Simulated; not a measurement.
SnS:

```xyz
8
Lattice="11.2000 0.0000 0.0000 0.0000 3.9870 0.0000 0.0000 0.0000 4.3340" Properties=species:S:1:pos:R:3 pbc="T T T"
Sn    9.8627    2.9903    3.8148
Sn    6.9373    0.9968    1.6478
Sn    4.2627    2.9903    2.6862
Sn    1.3373    0.9968    0.5192
S     1.6710    2.9903    2.2567
S     3.9290    0.9968    0.0897
S     7.2710    2.9903    4.2443
S     9.5290    0.9968    2.0773
```

- Program: an electronic-structure code
- Task: relaxation of cell and atoms
- Functional: rPW86-PBE
- Dispersion: rVV10
- Potentials or basis: built-in PAW
- Cutoff: 420 eV (not typed: the program's choice for these potentials)
- k mesh: 3 × 7 × 6
- Occupations: fermi-dirac, width 0.05 eV
- Spin: no spin polarisation

At the start: volume 24.19 Å³/atom.

Task: How do energy, volume and symmetry change on relaxing?

Result: It ends after 6 steps and the volume is 25.89 Å³/atom (+7.0 %); space group Pnma (No. 62, to 0.05 Å).

Step by step:
| step | energy change (eV) | largest force (eV/Å) | volume (Å³) |
| --- | --- | --- | --- |
| 1 | 0.0000 | 0.2572 | 193.53 |
| 2 | -0.0429 | 0.0710 | 221.24 |
| 3 | -0.1300 | 0.0653 | 209.68 |
| 4 | -0.1352 | 0.0469 | 207.46 |
| 5 | -0.1365 | 0.0088 | 207.12 |
| 6 | -0.1387 | 0.0088 | 207.12 |

Final structure:
```yaml
crystal:
  lattice:
    - [11.48556, 0.00000, 0.00000]
    - [0.00000, 4.06328, 0.00000]
    - [0.00000, 0.00000, 4.43801]
  atoms:
    - { symbol: Sn, position: [0.87901, 0.75000, 0.86741] }
    - { symbol: Sn, position: [0.62099, 0.25000, 0.36741] }
    - { symbol: Sn, position: [0.37901, 0.75000, 0.63259] }
    - { symbol: Sn, position: [0.12099, 0.25000, 0.13259] }
    - { symbol: S, position: [0.14853, 0.75000, 0.52969] }
    - { symbol: S, position: [0.35147, 0.25000, 0.02969] }
    - { symbol: S, position: [0.64853, 0.75000, 0.97031] }
    - { symbol: S, position: [0.85147, 0.25000, 0.47031] }
```

Caveat: the plane-wave basis is chosen anew once the cell has moved, so the energies of steps on either side of that aren't comparable; the PAW data sets come from PBE, with cores solved anew for the run's functional, which leaves a small shift of forces and pressure.

Run time: the run behind this (8 atoms in its input) took 72 s on 2 threads of Arm Neoverse V1, with a peak memory of 0.71 GiB. Launch command: `dft run input.yaml --threads 2 --pin off --max-ram 5120MiB --backend cpu --events-out ev --progress --plain --runs-dir out`. The host was shared, so the time is rough. The program was a development build.
